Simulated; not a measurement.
## CsPbF3: strain energy, fitted

CsPbF3, Pm-3m, a = 4.905 Å. The structure is a COD entry; whether it is the stable form wasn't checked. The program: PBE, PAW, 420 eV, Γ-centred 6×6×6 mesh on 5 atoms, Gaussian smearing 0.02 eV; no spin polarisation. Series: uniaxial strain along c, with a, b and atoms relaxed; x is the strain in per cent. y is the free energy over the unstrained cell, V0 = 23.608 Å³/atom.

| x (%) | y (meV/atom) |
| --- | --- |
| -3.0 | ? |
| -2.0 | 2.33 |
| -1.0 | 0.55 |
| 0.0 | 0.00 |
| 1.0 | 0.48 |
| 2.0 | 1.92 |
| 3.0 | 4.17 |

Problem. Fit y = c2 x² + c3 x³ to the other rows, turn c2 into a modulus, and predict the missing energy.

Solution. Least squares on the rows shown. y = 0.5330 x² − 0.02362 x³. In eV per unit strain² c2 is 5.330; this is Young's modulus along the axis (E = ½ Y V0 ε²): 2 × 5.330 × 160.2 / (23.608) = 72 GPa. At x = -3.0 the fit asked for gives 5.43 meV/atom. The run gave 5.44 meV/atom, so the fit is 0.01 meV/atom too low, within the rms miss on the fitted rows (0.02 meV/atom).

Spin–orbit coupling is left out, which can shift energies with elements as heavy as these.

Symmetry holds off the tilts and polar distortions that many cubic perovskites undergo.

Time and hardware: 14 of the runs behind this (inputs of 5 atoms) took 3.7 s to 2.5 min of wall time each (median 14 s), on one thread of AMD EPYC 7R43 (Zen 3) or Intel Xeon Platinum 8488C (Sapphire Rapids). The hosts were shared, so the times are rough. The program was a development build.
